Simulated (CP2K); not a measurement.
# YCl in CP2K: work function with PBE

Aim: the work function of YCl with PBE.

Everything below comes from runs of CP2K 2026.2. Logs are shortened: lines on timing, memory, paths and dates and some standing lists are left out, and cuts for length are marked.

## (1) The cell of the first run

The cell holds a slab with vacuum, 8 atoms: a = 3.752 Å, b = 3.752 Å, c = 30.324 Å, α = 90.00°, β = 90.00°, γ = 120.00°.

## (2) Work function, PBE (the (0 0 1) slab of YCl, cut from the database cell, not relaxed)

ycl_workfunction.inp

```
&GLOBAL
  PROJECT ycl_workfunction
  RUN_TYPE ENERGY_FORCE
  PRINT_LEVEL LOW
&END GLOBAL
&FORCE_EVAL
  METHOD QS
  &DFT
    BASIS_SET_FILE_NAME BASIS_MOLOPT_UZH
    POTENTIAL_FILE_NAME POTENTIAL_UZH
    &MGRID
      CUTOFF 450
      REL_CUTOFF 60
      NGRIDS 5
    &END MGRID
    &QS
      METHOD GPW
      EPS_DEFAULT 1.0E-10
    &END QS
    &KPOINTS
      SCHEME MONKHORST-PACK 8 8 1
      GAMMA_CENTERED T
      SYMMETRY T
      SYMMETRY_BACKEND SPGLIB
    &END KPOINTS
    &SCF
      SCF_GUESS ATOMIC
      EPS_SCF 1.0E-6
      MAX_SCF 100
      ADDED_MOS 34
      CHOLESKY OFF
      EPS_EIGVAL 1.0E-7
      &DIAGONALIZATION ON
        ALGORITHM STANDARD
      &END DIAGONALIZATION
      &MIXING ON
        METHOD BROYDEN_MIXING
        ALPHA 0.2
        BETA 1.5
        NBUFFER 8
      &END MIXING
      &SMEAR ON
        METHOD FERMI_DIRAC
        ELECTRONIC_TEMPERATURE 580.23
      &END SMEAR
    &END SCF
    &XC
      &XC_FUNCTIONAL
        &GGA_X_PBE
        &END GGA_X_PBE
        &GGA_C_PBE
        &END GGA_C_PBE
      &END XC_FUNCTIONAL
    &END XC
    &PRINT
      &KPOINTS ON
      &END KPOINTS
      &MULLIKEN ON
      &END MULLIKEN
      &MO ON
        ENERGIES T
        OCCUPATION_NUMBERS T
        &EACH
          QS_SCF 0
        &END EACH
        ADD_LAST NUMERIC
      &END MO
      &LOWDIN ON
      &END LOWDIN
      &HIRSHFELD ON
        SHAPE_FUNCTION DENSITY
      &END HIRSHFELD
      &E_DENSITY_CUBE ON
        STRIDE 1
      &END E_DENSITY_CUBE
      &V_HARTREE_CUBE ON
        STRIDE 1
      &END V_HARTREE_CUBE
      &ELF_CUBE ON
        STRIDE 1
      &END ELF_CUBE
    &END PRINT
  &END DFT
  &SUBSYS
    &CELL
      A 3.7523012459 0.0000000000 0.0000000000
      B -1.8761506230 3.2495882017 0.0000000000
      C 0.0000000000 0.0000000000 30.3240850000
      PERIODIC XYZ
    &END CELL
    &COORD
      SCALED
      Cl  0.0000000000 0.0000000000 0.2473281552
      Y   0.3333333333 0.6666666667 0.3031846385
      Y   0.6666666667 0.3333333333 0.3942505850
      Cl  0.0000000000 0.0000000000 0.4501070684
      Cl  0.6666666667 0.3333333333 0.5498929316
      Y   0.0000000000 0.0000000000 0.6057494150
      Y   0.3333333333 0.6666666667 0.6968153615
      Cl  0.6666666667 0.3333333333 0.7526718448
    &END COORD
    &KIND Cl
      BASIS_SET TZVP-MOLOPT-PBE-GTH-q7
      POTENTIAL GTH-PBE-q7
    &END KIND
    &KIND Y
      BASIS_SET TZVP-MOLOPT-PBE-GTH-q11
      POTENTIAL GTH-PBE-q11
    &END KIND
    &PRINT
      &ATOMIC_COORDINATES ON
      &END ATOMIC_COORDINATES
      &CELL ON
      &END CELL
    &END PRINT
  &END SUBSYS
  &PRINT
    &FORCES ON
    &END FORCES
  &END PRINT
&END FORCE_EVAL
```

Potentials or basis: POTENTIAL_UZH Cl GTH-PBE-q7, Y GTH-PBE-q11; TZVP-MOLOPT-PBE-GTH basis.

The run is started by

```
$ OMP_NUM_THREADS=1 mpirun -n 2 cp2k.psmp -i ycl_workfunction.inp -o ycl_workfunction.out
```

ycl_workfunction.out:

```text

 CP2K| version string:                                       CP2K version 2026.2
 CP2K| Input file name                                      ycl_workfunction.inp

 GLOBAL| Force Environment number                                              1
 GLOBAL| Basis set file name                                    BASIS_MOLOPT_UZH
 GLOBAL| Potential file name                                       POTENTIAL_UZH
 GLOBAL| MM Potential file name                                     MM_POTENTIAL
 GLOBAL| Coordinate file name                                      __STD_INPUT__
 GLOBAL| Method name                                                        CP2K
 GLOBAL| Project name                                           ycl_workfunction
 GLOBAL| Run type                                                   ENERGY_FORCE
 GLOBAL| FFT library                                                       FFTW3
 GLOBAL| Diagonalization library                                       ScaLAPACK
 GLOBAL| Cholesky decomposition library                                ScaLAPACK
 GLOBAL| DGEMM library                                                      BLAS
 GLOBAL| Direct generalized diagonalization requested                          F
 GLOBAL| Matrix multiplication library                                 ScaLAPACK
 GLOBAL| Global print level                                                  LOW
 GLOBAL| Total number of message passing processes                             2
 GLOBAL| Number of threads for this process                                    1
 GLOBAL| CPU model name                                                  UNKNOWN

 CELL| Volume [angstrom^3]:                                           369.754725
 CELL| Vector a [angstrom]:       3.752     0.000     0.000   |a| =     3.752301
 CELL| Vector b [angstrom]:      -1.876     3.250     0.000   |b| =     3.752301
 CELL| Vector c [angstrom]:       0.000     0.000    30.324   |c| =    30.324085
 CELL| Angle (b,c), alpha [degree]:                                    90.000000
 CELL| Angle (a,c), beta  [degree]:                                    90.000000
 CELL| Angle (a,b), gamma [degree]:                                   120.000000
 CELL| Numerically orthorhombic:                                              NO
 CELL| Periodicity                                                           XYZ

 CELL_REF| Volume [angstrom^3]:                                       369.754725
 CELL_REF| Vector a [angstrom     3.752     0.000     0.000   |a| =     3.752301
 CELL_REF| Vector b [angstrom    -1.876     3.250     0.000   |b| =     3.752301
 CELL_REF| Vector c [angstrom     0.000     0.000    30.324   |c| =    30.324085
 CELL_REF| Angle (b,c), alpha [degree]:                                90.000000
 CELL_REF| Angle (a,c), beta  [degree]:                                90.000000
 CELL_REF| Angle (a,b), gamma [degree]:                               120.000000
 CELL_REF| Numerically orthorhombic:                                          NO
 CELL_REF| Periodicity                                                       XYZ
[... 9 lines left out ...]
 TOTAL NUMBERS AND MAXIMUM NUMBERS

[... 138 lines left out ...]
 MO|  Index      Eigenvalue [a.u.]        Eigenvalue [eV]             Occupation
 MO|      1              -1.504791             -40.947448               2.000000
 MO|      2              -1.504791             -40.947446               2.000000
 MO|      3              -1.504564             -40.941260               2.000000
 MO|      4              -1.504564             -40.941257               2.000000
 MO|      5              -0.779171             -21.202322               2.000000
 MO|      6              -0.779169             -21.202279               2.000000
[... 366 lines left out ...]
 MO|     69               0.442668              12.045602               0.000000
 MO|     70               0.451653              12.290105               0.000000
 MO| Sum:                                                              71.771432
 MO| E(Fermi):            0.065476 a.u.          1.781690 eV

 The electron density is written in Cube    file format to the file:

 ycl_workfunction-ELECTRON_DENSITY-1_0.cube

 !-----------------------------------------------------------------------------!
                     Mulliken Population Analysis

 #  Atom  Element  Kind  Atomic population                           Net charge
       1     Cl       1          7.376417                             -0.376417
       2     Y        2         10.618060                              0.381940
       3     Y        2         10.616553                              0.383447
       4     Cl       1          7.388969                             -0.388969
       5     Cl       1          7.388968                             -0.388968
       6     Y        2         10.616553                              0.383447
       7     Y        2         10.618063                              0.381937
       8     Cl       1          7.376418                             -0.376418
 # Total charge                             72.000000                  0.000000

 !-----------------------------------------------------------------------------!

 !-----------------------------------------------------------------------------!
                           Hirshfeld Charges

  #Atom  Element  Kind  Ref Charge     Population                    Net charge
      1       Cl     1       7.000          7.092                        -0.092
      2       Y      2      11.000         10.908                         0.092
      3       Y      2      11.000         10.910                         0.090
      4       Cl     1       7.000          7.090                        -0.090
      5       Cl     1       7.000          7.090                        -0.090
      6       Y      2      11.000         10.910                         0.090
      7       Y      2      11.000         10.908                         0.092
      8       Cl     1       7.000          7.092                        -0.092

  Total Charge                                                            0.000
 !-----------------------------------------------------------------------------!

 LOWDIN POPULATION ANALYSIS

 #  Atom  Element  Kind  Atomic population                           Net charge
       1     Cl       1          6.572250                              0.427750
       2     Y        2         11.424389                             -0.424389
       3     Y        2         11.457988                             -0.457988
       4     Cl       1          6.545371                              0.454629
       5     Cl       1          6.545371                              0.454629
       6     Y        2         11.457990                             -0.457990
       7     Y        2         11.424390                             -0.424390
       8     Cl       1          6.572251                              0.427749
 # Total charge                             72.000000                  0.000000

               ----- ELF is computed on the real space grid -----

 ELF is written in Cube    file format to the file:

 ycl_workfunction-ELF_S1-1_0.cube

 ENERGY| Total FORCE_EVAL ( QS ) energy [hartree]           -213.029985900905075

 FORCES| Atomic forces [hartree/bohr]
 FORCES|   Atom     x               y               z               |f|
 FORCES|      1 -3.11141406E-10  2.50154421E-09 -5.01064869E-03   5.01064869E-03
 FORCES|      2  2.33200319E-09 -7.23832391E-09 -7.42273253E-04   7.42273253E-04
 FORCES|      3 -2.45449867E-09  8.31790940E-09  9.70888356E-04   9.70888356E-04
 FORCES|      4  9.08398048E-11 -1.09547325E-08  3.19339136E-03   3.19339136E-03
 FORCES|      5  2.28068235E-10  6.02069963E-09 -3.19349425E-03   3.19349425E-03
 FORCES|      6  2.15807588E-09 -3.31227395E-09 -9.70765542E-04   9.70765542E-04
 FORCES|      7 -2.65084621E-09  1.16791635E-08  7.42319326E-04   7.42319326E-04
 FORCES|      8  6.07683755E-10 -7.01423571E-09  5.01058269E-03   5.01058269E-03
 FORCES| Sum     1.84580325E-13 -2.49317395E-13 -3.03729264E-13
 FORCES| Total atomic force                                       4.34143439E-13
```

Wall time 89 s (2 MPI ranks of Arm Neoverse V2, shared host).

Results:

| Item | Value |
| --- | --- |
| Free energy | -5796.8407 eV |
| Largest force | 0.258 eV/Å |
| Band gap on the k mesh | none (metal or under the smearing width) |
| Mulliken charges | Cl -0.38, -0.39; Y +0.38 e |
| Hirshfeld charges | Cl -0.09; Y +0.09 e |
| Work function | 4.73 eV |
| Work function of the upper face | 4.73 eV |
| Work function of the lower face | 4.73 eV |

Forces in eV/Å, atoms in the order of the input:
```
Cl   0.000  0.000 -0.258
Y    0.000  0.000 -0.038
Y    0.000  0.000  0.050
Cl   0.000  0.000  0.164
Cl   0.000  0.000 -0.164
Y    0.000  0.000 -0.050
Y    0.000  0.000  0.038
Cl   0.000  0.000  0.258
```

Caveat: Mulliken charges move with the basis; the basis of atomic orbitals isn't converged, which shifts pressures, moduli and gaps.
